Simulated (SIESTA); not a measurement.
TePd, 4 atoms in the cell. The typed cell holds 4 atoms: a = 4.152 Å, b = 4.152 Å, c = 5.672 Å, α = 90.00°, β = 90.00°, γ = 120.00°.  The cell isn't the ideal one: atoms moved at random, drawn with an rms of 0.05 Å.

- Program: SIESTA 5.4.2
- Task: single point
- Functional: PBEsol
- Potentials or basis: PseudoDojo 0.4 standard (PBEsol files)
- Basis: DZP (energy shift 0.003 Ry; two zetas on semicore shells)
- Grid cutoff: 800 Ry
- Energy shift: 0.003 Ry
- k mesh: 7 × 7 × 5
- Occupations: fermi-dirac, width 0.05 eV
- Spin: no spin polarisation

Potentials or basis: PseudoDojo 0.4 standard (PBEsol files), DZP (energy shift 0.003 Ry; two zetas on semicore shells).

Command:

```console
$ siesta TePd.fdf > TePd.out 2>&1
```

Hardware: 1 thread of Arm Neoverse V2 (shared host).

Estimate the wall time of this run.

Run time: 77 s on 1 thread of Arm Neoverse V2 (shared host), peak memory 0.45 GiB. Counts: scf iterations 10, k points 123, bands 92.
